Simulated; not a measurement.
# PbF₄ (I4/mmm) under several functionals

Plane-wave DFT with scalar-relativistic PAW potentials. The same structure was relaxed (cell and atoms, symmetry kept) in separate runs at each level. No spin polarisation.

Problem. How do the levels PBE, PBE+D3(BJ), PBEsol compare?

Solution.
| level | cutoff (eV) | k mesh | V (Å³/atom) | a (Å) | c (Å) | gap (eV) | B0 (GPa) |
| --- | --- | --- | --- | --- | --- | --- | --- |
| PBEsol | 420 | 10×10×10 | 15.502 | 4.317 | 8.320 | 2.10 | 13 |
| PBE+D3(BJ) | 420 | 10×10×10 | 15.571 | 4.353 | 8.216 | 1.98 | – |
| PBE | 420 | 10×10×10 | 17.067 | 4.378 | 8.902 | 2.04 | – |

The usual order of volumes, PBEsol < PBE, holds here (15.502, 17.067 Å³/atom). As a rule PBEsol, built on the gradient expansion of slowly varying densities, lies between LDA and PBE; PBE's stronger gradient term for exchange weakens bonds. Adding D3 to PBE changes the volume by -8.8 %; the term is attractive, so it pulls cells in, most where layers or molecules are weakly bound. Each gap belongs to its own cell, so it mixes the functional's effect with that of the volume; gaps are the least found on the k mesh or on a band path.

Spin-orbit coupling is left out, which matters for the bands of heavy elements.

Run times: 7 of the runs behind this (inputs of 5 atoms) took 22 s to 1.7 min of wall time each (median 90 s), on 1 to 4 threads of Arm Neoverse V1 or Arm Neoverse V2 (where recorded). Some hosts were shared, so the times are rough. The program was a development build.
